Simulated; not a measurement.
A plane-wave DFT run (scalar-relativistic PAW potentials unless the input names others): input and command.

```yaml
crystal:
  lattice:
    - [3.8492788616, 0.0, 0.0002161391]
    - [0.0, 3.8492788677, 0.0]
    - [-1.9242553087, 0.0, 6.9921582926]
  atoms:
    - { symbol: Hf, position: [0.1031833047, 0.75, 0.2065562538] }
    - { symbol: Hf, position: [0.8968166953, 0.25, 0.7934437462] }
    - { symbol: Si, position: [0.7499361475, 0.75, 0.500261166] }
    - { symbol: Si, position: [0.2500638525, 0.25, 0.499738834] }
    - { symbol: Si, position: [0.5547602668, 0.25, 0.1096937779] }
    - { symbol: Si, position: [0.4452397332, 0.75, 0.8903062221] }
basis:
  ecutwfc: 500
kpoints:
  mp_grid: { grid: [9, 9, 5] }
hamiltonian:
  xc: r2scan
scf:
  occupations: { method: gaussian, width: 0.1 }
  mixing: { algorithm: broyden, beta: 1.0, ndim: 1, preconditioner: none }
  max_iter: 60
output:
  forces: true
  eigenvalues: true
  stress: true
```

```bash
dft run input.yaml --threads 8 --pin off --max-ram 20480MiB --backend cpu --events-out ev --progress --plain --runs-dir out
```

Abridged log:
```
Basis set: ecut = 500 eV, 2581 PW (Γ), exchange–correlation on 120×120×216 points (64 copies of the dense FFT grid, shifted against one another)
Bands: 41, of which v1, the nominal top of the filled ones, is band 34 counted from 1 (33 counted from 0)
Symmetry: 4 space group operations
k-points: 115 of 405
SCF iter   1: F=—  HF=-34025.239061 eV  |F-HF|=—  |Δ(HF+E_count)|=         —  Δρ=7.86e-3  dr2=1.11e-1  dr2_τ=6.38e-2  ethr=1.77e-3  ⟨swp⟩=6.5  Hψ=18542  notcnv=0
SCF iter   2: F=—  HF=-34025.618392 eV  |F-HF|=—  |Δ(HF+E_count)|=   3.79e-1  Δρ=1.79e-2  dr2=1.13e0  dr2_τ=5.25e-2  ethr=1.63e-4  ⟨swp⟩=3.1  Hψ=13466  notcnv=0  defer=187  κ⁻¹=1.0e0(r=1)
SCF iter   3: F=—  HF=-34025.318034 eV  |F-HF|=—  |Δ(HF+E_count)|=   3.00e-1  Δρ=4.88e-3  dr2=1.73e-1  dr2_τ=1.59e-3  ethr=1.63e-4  ⟨swp⟩=3.1  Hψ=10080  notcnv=0  defer=187  κ⁻¹=1.0e0(r=1)
SCF iter   4: F=—  HF=-34025.513164 eV  |F-HF|=—  |Δ(HF+E_count)|=   1.95e-1  Δρ=1.41e-2  dr2=7.46e-1  dr2_τ=2.57e-2  ethr=1.63e-4  ⟨swp⟩=3.0  Hψ=10823  notcnv=0  defer=201  κ⁻¹=1.0e0(r=1)
SCF iter   5: F=—  HF=-34025.319153 eV  |F-HF|=—  |Δ(HF+E_count)|=   1.94e-1  Δρ=5.67e-3  dr2=1.72e-1  dr2_τ=4.37e-3  ethr=1.63e-4  ⟨swp⟩=3.0  Hψ=9623  notcnv=0  defer=201  κ⁻¹=1.0e0(r=1)
SCF iter   6: F=—  HF=-34025.930845 eV  |F-HF|=—  |Δ(HF+E_count)|=   6.12e-1  Δρ=2.14e-2  dr2=4.14e0  dr2_τ=2.98e-2  ethr=1.63e-4  ⟨swp⟩=3.4  Hψ=11404  notcnv=0  defer=199  κ⁻¹=1.0e0(r=1)
SCF iter   7: F=—  HF=-34025.310785 eV  |F-HF|=—  |Δ(HF+E_count)|=   6.20e-1  Δρ=5.31e-3  dr2=7.43e-2  dr2_τ=4.42e-3  ethr=1.63e-4  ⟨swp⟩=3.3  Hψ=10968  notcnv=0  defer=194  κ⁻¹=1.0e0(r=1)
SCF iter   8: F=—  HF=-34025.410974 eV  |F-HF|=—  |Δ(HF+E_count)|=   1.00e-1  Δρ=1.18e-2  dr2=3.09e-1  dr2_τ=2.37e-2  ethr=1.09e-4  ⟨swp⟩=3.0  Hψ=10612  notcnv=0  defer=188  κ⁻¹=1.0e0(r=1)
   ...
SCF iter  46: F=—  HF=-34025.283266 eV  |F-HF|=—  |Δ(HF+E_count)|=   1.12e-6  Δρ=3.94e-5  dr2=3.49e-6  dr2_τ=2.69e-7  ethr=1.10e-9  ⟨swp⟩=2.4  Hψ=8550  notcnv=0  defer=195  κ⁻¹=1.0e0(r=1)
SCF iter  47: F=—  HF=-34025.283265 eV  |F-HF|=—  |Δ(HF+E_count)|=   1.29e-6  Δρ=9.15e-6  dr2=8.07e-7  dr2_τ=3.53e-9  ethr=1.10e-9  ⟨swp⟩=2.0  Hψ=8467  notcnv=0  defer=195  κ⁻¹=1.0e0(r=1)
SCF iter  48: F=—  HF=-34025.283267 eV  |F-HF|=—  |Δ(HF+E_count)|=   2.03e-6  Δρ=3.78e-5  dr2=1.30e-5  dr2_τ=4.91e-8  ethr=1.10e-9  ⟨swp⟩=3.0  Hψ=8964  notcnv=0  defer=195  κ⁻¹=1.0e0(r=1)
SCF iter  49: F=—  HF=-34025.283265 eV  |F-HF|=—  |Δ(HF+E_count)|=   2.09e-6  Δρ=8.01e-6  dr2=1.61e-7  dr2_τ=1.11e-8  ethr=1.10e-9  ⟨swp⟩=2.8  Hψ=8451  notcnv=0  defer=195  κ⁻¹=1.0e0(r=1)
SCF iter  50: F=—  HF=-34025.283265 eV  |F-HF|=—  |Δ(HF+E_count)|=   3.11e-7  Δρ=1.98e-5  dr2=1.22e-6  dr2_τ=6.63e-8  ethr=2.36e-10  ⟨swp⟩=2.8  Hψ=8664  notcnv=0  defer=195  κ⁻¹=1.0e0(r=1)
SCF iter  51: F=—  HF=-34025.283265 eV  |F-HF|=—  |Δ(HF+E_count)|=   3.47e-7  Δρ=3.93e-6  dr2=1.29e-7  dr2_τ=6.67e-10  ethr=2.36e-10  ⟨swp⟩=2.1  Hψ=8471  notcnv=0  defer=195  κ⁻¹=1.0e0(r=1)
SCF iter  52: F=—  HF=-34025.283265 eV  |F-HF|=—  |Δ(HF+E_count)|=   1.87e-7  Δρ=1.29e-5  dr2=9.60e-7  dr2_τ=1.48e-8  ethr=1.47e-10  ⟨swp⟩=10.5  Hψ=21826  notcnv=0  κ⁻¹=1.0e0(r=1)
SCF iter  53: F=-34025.283265 eV  HF=-34025.283265 eV  |F-HF|=4.61e-8  |Δ(HF+E_count)|=   2.00e-7  Δρ=3.26e-6  dr2=4.20e-8  dr2_τ=1.69e-9  ethr=1.47e-10  ⟨swp⟩=3.6  Hψ=19392  notcnv=0
SCF 1 converged in 53 iterations: F = -34025.283265 eV  dr2 = 4.20e-8
SCF converged after 53 iterations
Stability not checked: this state was not tested for a lower state beside it, because the mixer in use, unlike msr1, does not test its closes by its own steps (another_mixer; see scf.mixing.algorithm and scf.lower_state_search)
Free energy (F): -34025.283265 eV
Harris-Foulkes:  -34025.283265 eV  (|F-HF|=4.61e-8)
Internal energy: -34025.274025 eV  (E = F + TS)
E sigma→0 (E₀):  -34025.278645 eV
Entropy (-TS):   -0.009240 eV (-1.540 meV/atom)
Fermi energy:    14.517421 eV
--- Forces (eV/Å), atoms counted from 1 ---
  atom   1  Hf    -0.00070551     0.00000000    -0.00225804
  atom   2  Hf     0.00070551     0.00000000     0.00225804
  atom   3  Si     0.00066474     0.00000000    -0.00072752
  atom   4  Si    -0.00066474     0.00000000     0.00072752
  atom   5  Si     0.00038003     0.00000000     0.00114783
  atom   6  Si    -0.00038003     0.00000000    -0.00114783
--- Stress (GPa, compression-positive) ---
      -12.717623       0.000000       0.001494
        0.000000     -13.660244       0.000000
        0.001494       0.000000      -0.005306
  P = ⅓ Tr σ = -8.7944 GPa (-87.944 kbar)
```

One setting here is unusual or wrong in general: mixing far too strong (scf.mixing: not typed → {"algorithm": "broyden", "beta": 1.0, "ndim": 1, "preconditioner": "none"}). For this cell it did little harm to the result: the run converged in 53 SCF iterations with an energy at zero smearing within 0.01 meV/atom of the reference's, pressure -8.79 GPa, largest force 0.002 eV/Å, no gap on the mesh. A reference run on usual settings, whose relaxation ended at this geometry, converged, and the end of its own relaxation has pressure -8.79 GPa, largest force 0.003 eV/Å, no gap on the mesh (its cell was held, or driven to that pressure on purpose).

Time: 110 s on 8 threads of AMD EPYC (Zen 3), on a shared host, peak memory 1.1 GiB.